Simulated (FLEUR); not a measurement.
Crystal: HfS2.

```
CELL_PARAMETERS angstrom
3.63966 0.00000 0.00000
-1.81983 3.15204 0.00000
0.00000 0.00000 6.05556
ATOMIC_POSITIONS crystal
Hf 0.00000 0.00000 0.00000
S 0.33333 0.66667 0.23605
S 0.66667 0.33333 0.76395
```

The cell is a database's computed one.

Base run:

| Item | Value |
| --- | --- |
| Program | FLEUR MaX-R8.1 (later development tree) |
| Functional | PBEsol |
| Potentials or basis | all-electron |
| Basis | FLAPW |
| Kmax | 5.3 1/bohr |
| k mesh | 8 × 8 × 5 |
| Occupations | fermi-dirac, width 0.05 eV |
| Spin | no spin polarisation |

Its results: band gap on the k mesh 1.11 eV, indirect (least direct gap 1.83 eV).

**Question.** The run is repeated on the same cell with these changes: functional from PBEsol to LDA (von Barth-Hedin). What comes out?

**Answer.** Band gap on the k mesh 1.05 eV, indirect (least direct gap 1.76 eV).

Caveats: spin-orbit coupling is left out, which moves the levels of the heavy elements.

Of two timed runs behind this (inputs of 3 atoms), the shorter took 8.1 min of wall time and the longer 9 min, on one thread of Arm Neoverse V1. Among them: PBEsol band structure, 8.1 min. The hosts were shared with other jobs, which can slow a run.
